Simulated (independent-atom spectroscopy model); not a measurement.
# Microprobe k-ratios of LiSi

Material: LiSi, density 1.853 g/cm³ (from a cell in the Crystallography Open Database). k-ratios are calculated against notional pure-element standards by Monte Carlo with 8000 tracks; absorption is included, secondary fluorescence is not, and H to Be give no line.

Beam 10 keV at normal incidence, take-off angle 40°.

| line | mass share (%) | k-ratio | k / mass fraction | escaping fraction | mean depth (nm) |
| --- | --- | --- | --- | --- | --- |
| Si Kα | 80.2 | 0.785 | 0.98 | 0.96 | 470 |

Run: 0.44 s of CPU time on 1 thread of Intel(R) Xeon(R) Processor @ 2.60GHz (shared host), peak memory 0.87 GiB. The time includes the standards where they had not yet been cached.
